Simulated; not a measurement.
Crystal: CsH.

```
Cs H
1.0
     3.81841    0.00000    0.00000
     0.00000    3.81841    0.00000
     0.00000    0.00000    3.81841
Cs H
1 1
Direct
  0.00000 0.00000 0.00000
  0.50000 0.50000 0.50000
```

The cell comes from a database or a generator and needn't be the stable form of this composition.

Base run:

| Item | Value |
| --- | --- |
| Program | unnamed code |
| Functional | HSE06 form with a typed share of exact exchange |
| Potentials or basis | built-in PAW |
| Cutoff | 420 eV (not typed: the program's choice for these potentials) |
| k mesh | 4 × 4 × 4 |
| Occupations | fermi-dirac, width 0.05 eV |
| Spin | no spin polarisation |

Its results: band gap on the k mesh 3.40 eV, indirect (least direct gap 3.46 eV); pressure 0.2 GPa.

The run is repeated on the same cell with these changes: screening (1/å) from 0.3 to 0.15. What comes out?

Band gap on the k mesh 3.77 eV, indirect (least direct gap 3.82 eV); pressure 0.2 GPa.

Caveats: spin-orbit coupling is left out, which moves the levels of the heavy elements; the PAW data sets come from PBE, with cores solved anew for the run's functional, which leaves a small shift of forces and pressure; the thresholds are loose for stress.

A k mesh can miss the band edges.

Two timed runs behind this (inputs of 2 atoms) took 17 s of wall time each, on 2 threads of Intel Xeon Platinum 8259CL (Skylake/Cascade Lake). Launch command: `dft run input.yaml --threads 2 --pin off --max-ram 5632MiB --backend cpu --events-out ev --progress --plain --runs-dir out`. The hosts were shared with other jobs. The program was a development build.
